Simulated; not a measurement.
The following input was run with an electronic-structure code.

```yaml
crystal:
  lattice:
    - [3.8417168283, 0.0, 0.0]
    - [-1.9208584142, 3.3270243675, 0.0]
    - [0.0, 0.0, 33.8234427866]
  atoms:
    - { symbol: Si, position: [0.3944895631, 0.6055104369, 0.2244757237] }
    - { symbol: Si, position: [0.0611319406, -0.0611319406, 0.2431083779] }
    - { symbol: Si, position: [0.0698480205, -0.0698480205, 0.3132597284] }
    - { symbol: Si, position: [0.7364434575, 0.2635565425, 0.3357345498] }
    - { symbol: Si, position: [0.7347546031, 0.2652453969, 0.4053614509] }
    - { symbol: Si, position: [0.4014068482, 0.5985931518, 0.4321387115] }
basis:
  ecutwfc: 420
kpoints:
  mp_grid: { grid: [9, 9, 1] }
hamiltonian:
  xc: pbesol
scf:
  occupations: { method: gaussian, width: 0.1 }
output:
  forces: true
  stress: true
  eigenvalues: true
efield:
  axis: 3
  dipole_correction: true
  ramp_width: 0.04
```

Command:
```bash
dft run input.yaml --threads 2 --pin off --max-ram 5120MiB --backend cpu --events-out ev --progress --plain --runs-dir out
```

Theory: DFT PBEsol, scalar-relativistic, plane waves, PAW.

Part of what the program printed, abridged:

```
Pseudopotentials: kind: paw
Pseudopotential: Si, paw, valence charge 4, recommended cutoff 420 eV (normal)
Functional definition: PBEsol
Crystal: 6 atoms, lattice volume = 432.314 Å³
Basis set: ecut = 420 eV, 8453 PW (Γ), exchange–correlation on 54×54×480 points (8 copies of the dense FFT grid, shifted against one another)
Bands: 18, of which v1, the nominal top of the filled ones, is band 12 counted from 1 (11 counted from 0)
Symmetry: 2 space group operations
Space group: Cm (ITA 8), of the structure as read, at distance tolerance 7.6e-5 Å
k-points: 25 of 81 (time reversal used)
Initial density: superposition of atomic densities (neutral atoms: chi_scale 0, normalization atom), corrected by the library's trained network
Initial wavefunctions: pseudopotential atomic-orbital guess
Functional: x = pbesol(κ = 0.804, μ = 0.12345679), c = pbesol(β = 0.046)
SCF iter   1: F=—  HF=-3726.320921 eV  |F-HF|=—  |Δ(HF+E_count)|=         —  Δρ=2.91e-3  dr2=3.94e-1  ethr=1.77e-3  p=-0.031 e·Å  D=-1.29e-2 V/Å  ΔV_dip=0.44 eV  dr2_dipole=1.18e-1  V_vac-E_F(+/−)=5.16/4.72 eV  ⟨swp⟩=11.1  Hψ=3921  notcnv=0
efield: sawtooth ramp at fractional position 0.8083 (placed from the atoms, in the widest stretch of the axis that holds none; the zero of the levels goes with the place), width 0.0400; the density the first Hamiltonian is built on has a dipole p = -0.031 e·Å; the dipole correction subtracts the counter field D = -1.29e-2 V/Å, which shifts the + side's vacuum level by +0.44 eV against the − side's; the planar-averaged density in the ramp window peaks in size at 3.8e-7 e/Å³
SCF iter   2: F=—  HF=-3726.308096 eV  |F-HF|=—  |Δ(HF+E_count)|=   1.28e-2  Δρ=1.09e-3  dr2=2.01e-2  ethr=1.64e-3  p=-0.022 e·Å  D=-9.02e-3 V/Å  ΔV_dip=0.30 eV  dr2_dipole=1.48e-3  V_vac-E_F(+/−)=5.10/4.80 eV  ⟨swp⟩=1.0  Hψ=650  notcnv=0
SCF iter   3: F=—  HF=-3726.306597 eV  |F-HF|=—  |Δ(HF+E_count)|=   1.50e-3  Δρ=5.15e-4  dr2=4.99e-3  ethr=8.36e-5  p=-0.025 e·Å  D=-1.05e-2 V/Å  ΔV_dip=0.35 eV  dr2_dipole=5.15e-4  V_vac-E_F(+/−)=5.12/4.77 eV  ⟨swp⟩=2.8  Hψ=721  notcnv=0  defer=7
SCF iter   4: F=—  HF=-3726.306287 eV  |F-HF|=—  |Δ(HF+E_count)|=   3.10e-4  Δρ=2.12e-4  dr2=2.34e-3  ethr=2.08e-5  p=-0.025 e·Å  D=-1.06e-2 V/Å  ΔV_dip=0.36 eV  dr2_dipole=3.97e-4  V_vac-E_F(+/−)=5.11/4.75 eV  ⟨swp⟩=1.1  Hψ=445  notcnv=0  defer=7
SCF iter   5: F=—  HF=-3726.306160 eV  |F-HF|=—  |Δ(HF+E_count)|=   1.27e-4  Δρ=6.78e-5  dr2=1.06e-4  ethr=9.77e-6  p=-0.026 e·Å  D=-1.08e-2 V/Å  ΔV_dip=0.36 eV  dr2_dipole=2.54e-9  V_vac-E_F(+/−)=5.10/4.73 eV  ⟨swp⟩=1.0  Hψ=423  notcnv=0  defer=7
SCF iter   6: F=—  HF=-3726.306157 eV  |F-HF|=—  |Δ(HF+E_count)|=   3.70e-6  Δρ=1.59e-5  dr2=4.82e-6  ethr=4.44e-7  p=-0.026 e·Å  D=-1.08e-2 V/Å  ΔV_dip=0.37 eV  dr2_dipole=9.47e-7  V_vac-E_F(+/−)=5.10/4.73 eV  ⟨swp⟩=2.3  Hψ=657  notcnv=0  defer=7
SCF iter   7: F=—  HF=-3726.306197 eV  |F-HF|=—  |Δ(HF+E_count)|=   3.99e-5  Δρ=4.54e-6  dr2=3.37e-7  ethr=2.01e-8  p=-0.026 e·Å  D=-1.08e-2 V/Å  ΔV_dip=0.37 eV  dr2_dipole=4.53e-8  V_vac-E_F(+/−)=5.10/4.73 eV  ⟨swp⟩=2.5  Hψ=704  notcnv=0  defer=7
SCF iter   8: F=-3726.306197 eV  HF=-3726.306197 eV  |F-HF|=5.58e-9  |Δ(HF+E_count)|=   1.01e-7  Δρ=1.25e-6  dr2=1.86e-8  ethr=4.17e-10  p=-0.026 e·Å  D=-1.08e-2 V/Å  ΔV_dip=0.37 eV  dr2_dipole=4.22e-11  V_vac-E_F(+/−)=5.10/4.73 eV  ⟨swp⟩=13.5  Hψ=2655  notcnv=0
SCF 1 converged in 8 iterations: F = -3726.306197 eV  dr2 = 1.86e-8
SCF converged after 8 iterations
Free energy (F): -3726.306197 eV
Harris-Foulkes:  -3726.306197 eV  (|F-HF|=5.58e-9)
Internal energy: -3726.282585 eV  (E = F + TS)
E sigma→0 (E₀):  -3726.294391 eV
Entropy (-TS):   -0.023612 eV (-3.935 meV/atom)
Fermi energy:    -1.849047 eV
Dipole field:    D = -0.010838 V/Å  (p = -0.025893 e·Å, saw-weighted, corrected)
Work function:   Φ+ = 5.0972 eV   Φ− = 4.7306 eV
Levels:          The Fermi level and band energies are counted from a zero that moves with the ramp; work functions are not
--- Per-component energies (eV) ---
  E_band       = -159.251994
  E_kinetic    = 236.828633
  E_local      = -12382.592900  (includes V_loc(G=0)·N_el)
  E_nonlocal   = 156.607569
  E_hartree    = 6060.394696
  E_xc         = -325.192650
  E_vxc        = -276.996833  (∫ρ·V_xc dr)
  E_paw        = -2992.703684  (= ΣΔE_a)
  E_vpaw       = -13.872109  (= ΣTr[D̂ρ^β])
  E_aug_tail   = 0.000038  (compensation charges beyond the density's cutoff)
  E_efield     = 0.000140  (sawtooth field / dipole correction)
  E_vefield    = -0.022835  (∫n·V_field dr)
  E_ewald      = 5520.186209
  E_core_change = 0.189364  (= ΣΔE_core)
  E_smearing   = -0.023612  (= −TS)
--- Forces (eV/Å), atoms counted from 1 ---
  atom   1  Si    -0.00229127     0.00132287    -0.16800435
  atom   2  Si     0.00558125    -0.00322234    -0.10712576
  atom   3  Si    -0.00383930     0.00221662     0.21219229
  atom   4  Si     0.00086533    -0.00049960    -0.11100644
  atom   5  Si     0.00191292    -0.00110443     1.07814373
  atom   6  Si    -0.00222662     0.00128554    -0.90423894
--- Stress (GPa, compression-positive) ---
       -0.363984      -0.002656      -0.003225
       -0.002656      -0.367051       0.001862
       -0.003225       0.001862       0.147056
  P = ⅓ Tr σ = -0.1947 GPa (-1.947 kbar)
--- Band table (eV; the first three rows and the last of 25) ---
  k-point 0: bands = ["-13.6146", "-12.6787", "-11.6955", "-7.7556", "-5.4544", "-3.0540", "-3.0266", "-2.4994", "-2.4931", "-2.4631", "-1.6909", "-1.6897", "-0.9728", "-0.2168", "0.6250", "1.0831", "1.1342", "1.2027"]
  k-point 1: bands = ["-13.4709", "-12.5362", "-11.5514", "-7.6899", "-5.4325", "-4.0742", "-3.4736", "-3.3503", "-2.7750", "-2.6994", "-2.2770", "-1.9126", "-0.9791", "0.3520", "0.7520", "1.2606", "1.4430", "1.5763"]
  k-point 2: bands = ["-13.0467", "-12.1170", "-11.1270", "-7.6458", "-5.9960", "-5.2520", "-4.9155", "-4.0667", "-3.8963", "-3.1814", "-2.3816", "-2.0934", "-1.4243", "-0.1103", "0.5006", "0.9557", "1.9688", "2.1524"]
  k-point 24: bands = ["-11.5724", "-10.8221", "-9.8902", "-8.9232", "-8.4856", "-7.7392", "-5.1734", "-4.5837", "-4.4311", "-3.8381", "-3.0294", "-2.4523", "-1.6707", "-0.9979", "-0.1529", "0.3425", "0.6476", "1.9782"]
```

The calculation finished and met its thresholds.

It took 11 s on 2 threads of Arm Neoverse V1, on a shared host, peak memory 0.57 GiB.